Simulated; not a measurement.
Runs of the program on YNi2P2. The structure is tetragonal, space group I4/mmm (No. 139). The conventional cell has a = 3.859 Å, b = 3.859 Å, c = 9.332 Å, α = 90.00°, β = 90.00°, γ = 90.00°. Y (site symmetry 4/mmm) is surrounded by 8 P at 2.97 Å and 8 Ni at 3.03 Å. Ni (site symmetry -4m2) has 4 P at 2.25 Å as nearest neighbours. Around P (site symmetry 4mm) lie 4 Ni at 2.25 Å and 1 P at 2.33 Å.

| level | U | hubbard projectors | double counting | gap on the mesh (eV) | pressure (GPa) | moment (μB) | largest force (eV/Å) |
| --- | --- | --- | --- | --- | --- | --- | --- |
| PBE+U | Ni d U = 2 eV, Y d U = 2 eV | ortho-atomic (the default) | fll (the default) | none | 5.4 | 0.00 | 0.37 |
| PBE+U | Ni d U = 6 eV, Y d U = 6 eV | ortho-atomic (the default) | fll (the default) | none | 11.2 | 0.00 | (b) |
| PBE+U | Ni d U = 8 eV, Y d U = 8 eV | ortho-atomic (the default) | fll (the default) | none | 14.9 | 0.00 | (a) |
| PBE+U | Ni d U = 3 eV, Y d U = 3 eV | ortho-atomic (the default) | fll (the default) | none | 6.6 | 0.00 | 0.42 |
| PBE+U | Ni d U = 5 eV, Y d U = 5 eV | ortho-atomic (the default) | fll (the default) | none | 9.5 | 0.00 | (c) |
| PBE | - | - | - | none | 3.3 | 0.00 | 0.31 |
| PBE+U | Ni d U = 4 eV, Y d U = 4 eV | ortho-atomic (the default) | fll (the default) | none | 8.0 | 0.00 | 0.48 |

Alike in all rows: task single point; potentials or basis built-in PAW; spin collinear, ferromagnetic start; cell as given; k mesh 7 × 7 × 7; cutoff (eV) 420; smearing fermi-dirac 0.05 eV.

Question: Fill in the values left out.

Answer: (a) 0.74; (b) 0.61; (c) 0.55.

Caveats: the cell's inner coordinates are idealised or old, which leaves forces on the atoms; the starting moments weren't kept; the magnetic or orbital state may not be the lowest (some runs); the U is typed as a test and isn't derived for this compound (some runs).

A k mesh can miss the band edges, and the runs leave out spin-orbit coupling on Y.

A gap of «none» marks a metal or a gap under the smearing width.

Wall times with 5 atoms in the input: PBE single point, 4.9 s; PBE+U single point (6 runs), 8.5 to 23 s each. They ran on 2 threads of Intel Xeon 6975P-C (Granite Rapids). Launch command: `dft run input.yaml --threads 2 --pin off --max-ram 5632MiB --backend cpu --events-out ev --progress --plain --runs-dir out`. This isn't a like-for-like benchmark. The hosts were shared with other jobs. The program was a development build.
